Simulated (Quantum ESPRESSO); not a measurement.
# CsH (Fm-3m) in Quantum ESPRESSO: notebook, part 2 of 2

Quantum ESPRESSO 7.5. The steps go on from the part before.

## Step 3: Dielectric tensor, PBE

Contents of pw.in:

```
&CONTROL
  calculation = 'scf'
  prefix = 'pwscf'
  outdir = './tmp'
  pseudo_dir = './pseudo'
  tprnfor = .true.
  tstress = .true.
  disk_io = 'low'
/
&SYSTEM
  ibrav = 0
  nat = 2
  ntyp = 2
  ecutwfc = 45
  ecutrho = 360
  nbnd = 10
  occupations = 'smearing'
  smearing = 'fd'
  degauss = 0.00367493
/
&ELECTRONS
  conv_thr = 4d-10
  electron_maxstep = 120
  mixing_beta = 0.5
/
ATOMIC_SPECIES
Cs   132.9055 cs_pbe_v1.uspp.F.UPF
H      1.0080 h_pbe_v1.4.uspp.F.UPF
CELL_PARAMETERS angstrom
   0.0000000000    3.1880000000    3.1880000000
   3.1880000000    0.0000000000    3.1880000000
   3.1880000000    3.1880000000    0.0000000000
ATOMIC_POSITIONS crystal
Cs     0.0000000000    0.0000000000    0.0000000000
H      0.5000000000    0.5000000000    0.5000000000
K_POINTS automatic
6 6 6 1 1 1
```

Contents of scf2.in:

```
&CONTROL
  calculation = 'scf'
  prefix = 'pwscf'
  outdir = './tmp'
  pseudo_dir = './pseudo'
  tprnfor = .true.
  tstress = .true.
  disk_io = 'low'
/
&SYSTEM
  ibrav = 0
  nat = 2
  ntyp = 2
  ecutwfc = 45
  ecutrho = 360
  nbnd = 10
  occupations = 'fixed'
/
&ELECTRONS
  conv_thr = 1d-13
  electron_maxstep = 120
  mixing_beta = 0.5
  startingpot = 'file'
  startingwfc = 'file'
/
ATOMIC_SPECIES
Cs   132.9055 cs_pbe_v1.uspp.F.UPF
H      1.0080 h_pbe_v1.4.uspp.F.UPF
CELL_PARAMETERS angstrom
   0.0000000000    3.1880000000    3.1880000000
   3.1880000000    0.0000000000    3.1880000000
   3.1880000000    3.1880000000    0.0000000000
ATOMIC_POSITIONS crystal
Cs     0.0000000000    0.0000000000    0.0000000000
H      0.5000000000    0.5000000000    0.5000000000
K_POINTS automatic
6 6 6 1 1 1
```

Contents of ph.in:

```
dielectric of CsH
&INPUTPH
  prefix = 'pwscf'
  outdir = './tmp'
  tr2_ph = 1d-18
  fildyn = 'dyn'
  niter_ph = 90
  alpha_mix(1) = 0.7
  epsil = .true.
  trans = .false.
  zeu = .true.
/
0.0000000000 0.0000000000 0.0000000000
```

Potentials or basis: GBRV 1.5 PBE.

Started as:

```
OMP_NUM_THREADS=1 pw.x -in pw.in > pw.out
OMP_NUM_THREADS=1 pw.x -in scf2.in > scf2.out
OMP_NUM_THREADS=1 ph.x -in ph.in > ph.out
```

pw.out:

```text
This program is part of the open-source Quantum ESPRESSO suite
     for quantum simulation of materials; please cite
[... 9 lines left out ...]
     --------------------
     sticks:   dense  smooth     PW     G-vecs:    dense   smooth      PW
     Sum        1801     913    271                50557    17933    2975

     Using Slab Decomposition

     bravais-lattice index     =            0
     lattice parameter (alat)  =       8.5199  a.u.
     unit-cell volume          =     437.3021 (a.u.)^3
     number of atoms/cell      =            2
     number of atomic types    =            2
     number of electrons       =        10.00
     number of Kohn-Sham states=           10
     kinetic-energy cutoff     =      45.0000  Ry
     charge density cutoff     =     360.0000  Ry
     scf convergence threshold =      4.0E-10
     mixing beta               =       0.5000
     number of iterations used =            8  plain     mixing
     Exchange-correlation=  SLA  PW   PBX  PBC
                           (   1   4   3   4   0   0   0)

     celldm(1)=   8.519854  celldm(2)=   0.000000  celldm(3)=   0.000000
     celldm(4)=   0.000000  celldm(5)=   0.000000  celldm(6)=   0.000000

     crystal axes: (cart. coord. in units of alat)
               a(1) = (   0.000000   0.707107   0.707107 )
               a(2) = (   0.707107   0.000000   0.707107 )
               a(3) = (   0.707107   0.707107   0.000000 )

     reciprocal axes: (cart. coord. in units 2 pi/alat)
               b(1) = ( -0.707107  0.707107  0.707107 )
               b(2) = (  0.707107 -0.707107  0.707107 )
               b(3) = (  0.707107  0.707107 -0.707107 )

     PseudoPot. # 1 for Cs read from file:
     cs_pbe_v1.uspp.F.UPF
     Pseudo is Ultrasoft + core correction, Zval =  9.0
     Generated by new atomic code, or converted to UPF format
     Using radial grid of  905 points,  6 beta functions with:
                l(1) =   0
                l(2) =   0
                l(3) =   1
                l(4) =   1
                l(5) =   2
                l(6) =   2
     Q(r) pseudized with  6 coefficients,  rinner =    1.500   1.500   1.500
                                                       1.500   1.500

     PseudoPot. # 2 for H  read from file:
     h_pbe_v1.4.uspp.F.UPF
     Pseudo is Ultrasoft, Zval =  1.0
     Generated by new atomic code, or converted to UPF format
     Using radial grid of  615 points,  2 beta functions with:
                l(1) =   0
                l(2) =   0
     Q(r) pseudized with  8 coefficients,  rinner =    0.700

     atomic species   valence    mass     pseudopotential
     Cs                9.00   132.90550     Cs( 1.00)
     H                 1.00     1.00800     H ( 1.00)

     48 Sym. Ops., with inversion, found

   Cartesian axes

     site n.     atom                  positions (alat units)
         1        Cs     tau(   1) = (   0.0000000   0.0000000   0.0000000  )
         2        H      tau(   2) = (   0.7071068   0.7071068   0.7071068  )

     number of k points=    28  Fermi-Dirac smearing, width (Ry)=  0.0037
                       cart. coord. in units 2pi/alat
        k(    1) = (   0.0589256   0.0589256   0.0589256), wk =   0.0185185
        k(    2) = (   0.1767767   0.1767767  -0.0589256), wk =   0.0555556
        k(    3) = (   0.2946278   0.2946278  -0.1767767), wk =   0.0555556
        k(    4) = (  -0.2946278  -0.2946278   0.4124790), wk =   0.0555556
        k(    5) = (  -0.1767767  -0.1767767   0.2946278), wk =   0.0555556
        k(    6) = (  -0.0589256  -0.0589256   0.1767767), wk =   0.0555556
[... 20 lines left out ...]
        k(   27) = (   0.2946278   0.2946278   0.2946278), wk =   0.0185185
        k(   28) = (  -0.2946278  -0.2946278   0.8838835), wk =   0.0555556

     Dense  grid:    50557 G-vectors     FFT dimensions: (  54,  54,  54)

     Smooth grid:    17933 G-vectors     FFT dimensions: (  40,  40,  40)

     Initial potential from superposition of free atoms

     starting charge       9.9606, renormalised to      10.0000
     Starting wfcs are   14 randomized atomic wfcs

     Self-consistent Calculation

     iteration #  1     ecut=    45.00 Ry     beta= 0.50
     Davidson diagonalization with overlap
     ethr =  1.00E-02,  avg # of iterations =  3.7

     total energy              =     -64.23000087 Ry
     estimated scf accuracy    <       0.17689688 Ry

     iteration #  2     ecut=    45.00 Ry     beta= 0.50
     Davidson diagonalization with overlap
     ethr =  1.77E-03,  avg # of iterations =  1.9
[... 43 lines left out ...]
     total energy              =     -64.25562057 Ry
     estimated scf accuracy    <          7.9E-10 Ry

     iteration #  9     ecut=    45.00 Ry     beta= 0.50
     Davidson diagonalization with overlap
     ethr =  7.88E-12,  avg # of iterations =  3.2

     End of self-consistent calculation

          k = 0.0589 0.0589 0.0589 (  2205 PWs)   bands (ev):

   -18.1117  -4.6440  -4.5861  -4.5861   1.7221   8.3212   8.6039   8.6039
     9.0683  10.1129

          k = 0.1768 0.1768-0.0589 (  2227 PWs)   bands (ev):

   -18.0880  -4.8965  -4.6546  -4.6013   2.1979   7.4842   8.1186   8.8049
     9.3949   9.5529
[... 63 lines left out ...]
   -18.0385  -5.3078  -4.7725  -4.6919   3.0185   6.1453   7.9486   8.4537
    10.2233  11.0974

          k =-0.6482 0.0589 0.0589 (  2235 PWs)   bands (ev):

   -18.0171  -5.2622  -4.8708  -4.8366   2.2371   6.5998   8.7613  10.6798
    10.6997  11.8068

          k =-0.5303 0.1768-0.0589 (  2231 PWs)   bands (ev):

   -18.0279  -5.2062  -4.8780  -4.7933   2.5304   6.9082   7.7307   9.4091
    10.3361  11.4011

          k =-0.4125 0.0589 0.0589 (  2229 PWs)   bands (ev):

   -18.0518  -5.0939  -4.7559  -4.7471   2.4316   7.0565   7.6144   9.4923
     9.7001  10.6235

          k = 0.1768 0.1768 0.1768 (  2214 PWs)   bands (ev):
[... 41 lines left out ...]
   -18.0451  -5.3571  -4.6658  -4.6658   3.1619   5.8216   8.1657   8.1657
    10.2206  11.2533

          k =-0.2946-0.2946 0.8839 (  2239 PWs)   bands (ev):

   -18.0325  -5.3238  -4.8190  -4.7003   3.0531   6.1210   7.9644   8.4739
    10.6398  11.1249

     the Fermi energy is     4.5772 ev

!    total energy              =     -64.25562057 Ry
     estimated scf accuracy    <          1.3E-11 Ry
     smearing contrib. (-TS)   =      -0.00000000 Ry
     internal energy E=F+TS    =     -64.25562057 Ry

     The total energy is F=E-TS. E is the sum of the following terms:
     one-electron contribution =      -6.91021011 Ry
     hartree contribution      =       6.43298066 Ry
     xc contribution           =     -30.94766911 Ry
     ewald contribution        =     -32.83072202 Ry

     convergence has been achieved in   9 iterations

     Forces acting on atoms (cartesian axes, Ry/au):

     atom    1 type  1   force =     0.00000000    0.00000000   -0.00000000
     atom    2 type  2   force =    -0.00000000   -0.00000000    0.00000000

     Total force =     0.000000     Total SCF correction =     0.000000

     Computing stress (Cartesian axis) and pressure

          total   stress  (Ry/bohr**3)                   (kbar)     P=        2.34
   0.00001590  -0.00000000  -0.00000000            2.34       -0.00       -0.00
  -0.00000000   0.00001590  -0.00000000           -0.00        2.34       -0.00
  -0.00000000  -0.00000000   0.00001590           -0.00       -0.00        2.34

=------------------------------------------------------------------------------=
   JOB DONE.
=------------------------------------------------------------------------------=
```

Hardware: 1 thread of AMD EPYC 7R43 (Zen 3), shared host.

Results:

- Free energy: -874.2423 eV
- Pressure: 0.2 GPa
- Electronic dielectric tensor (diagonal): 3.06
- Born charges (mean of the diagonal): Cs +1.13; H -1.13 e

Levels at points of the mesh, in eV from the valence-band top:
```tsv
k point	band 3	band 4	band 5	band 6	band 7	band 8
(0.08, 0.08, 0.08)	-7.80	-7.80	-1.49	5.11	5.39	5.39
```

Electronic dielectric tensor:
```
3.06 0.00 0.00
0.00 3.06 0.00
0.00 0.00 3.06
```

Born effective charge tensors (e):
atom 1, Cs
```
1.13 0.00 0.00
0.00 1.13 0.00
0.00 0.00 1.13
```
atom 2, H
```
-1.13  0.00  0.00
 0.00 -1.13  0.00
 0.00  0.00 -1.13
```
